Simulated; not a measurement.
A run of the program is set up as follows.

File input.yaml:

```yaml
crystal:
  lattice:
    - [-4.1885, 4.1885, 3.7405]
    - [4.1885, -4.1885, 3.7405]
    - [4.1885, 4.1885, -3.7405]
  atoms:
    - { symbol: Pa, position: [0.75, 0.25, 0.5] }
    - { symbol: Pa, position: [0.0, 0.0, 0.0] }
    - { symbol: Cl, position: [0.08, 0.387, 0.307] }
    - { symbol: Cl, position: [0.137, 0.33, 0.807] }
    - { symbol: Cl, position: [0.08, 0.773, 0.693] }
    - { symbol: Cl, position: [0.523, 0.33, 0.193] }
    - { symbol: Cl, position: [0.67, 0.477, 0.807] }
    - { symbol: Cl, position: [0.613, 0.92, 0.693] }
    - { symbol: Cl, position: [0.67, 0.863, 0.193] }
    - { symbol: Cl, position: [0.227, 0.92, 0.307] }
hamiltonian:
  xc: pbe
  pseudopotentials: { kind: paw }
kpoints:
  mp_grid: { grid: [5, 5, 5] }
scf:
  occupations: { method: fermi_dirac, width: 0.05 }
output:
  forces: true
  stress: true
  eigenvalues: true
```

Potentials or basis: built-in PAW.

Command:

```sh
$ dft run input.yaml --threads 4 --pin off --max-ram 10240MiB --backend cpu --events-out ev --progress --plain --runs-dir out
```

Q: Estimate the pressure.

A: 1.3 GPa.

Q: What does it give for the band gap on the k mesh?

A: None (metal or under the smearing width).

Forces on the atoms (eV/Å):
```
Pa   0.000  0.000  0.000
Pa   0.000  0.000  0.000
Cl   0.222  0.000 -0.091
Cl   0.000  0.222 -0.091
Cl  -0.222  0.000 -0.091
Cl   0.000 -0.222 -0.091
Cl   0.222  0.000  0.091
Cl   0.000 -0.222  0.091
Cl  -0.222  0.000  0.091
Cl   0.000  0.222  0.091
```

Caveat: spin-orbit coupling is left out, which moves the levels of the heavy elements.

The PBE single point behind this (10 atoms in its input) took 6.2 s of wall time on 4 threads of Arm Neoverse V1, with a peak memory of 0.8 GiB. The host was shared with other jobs. The program was a development build.
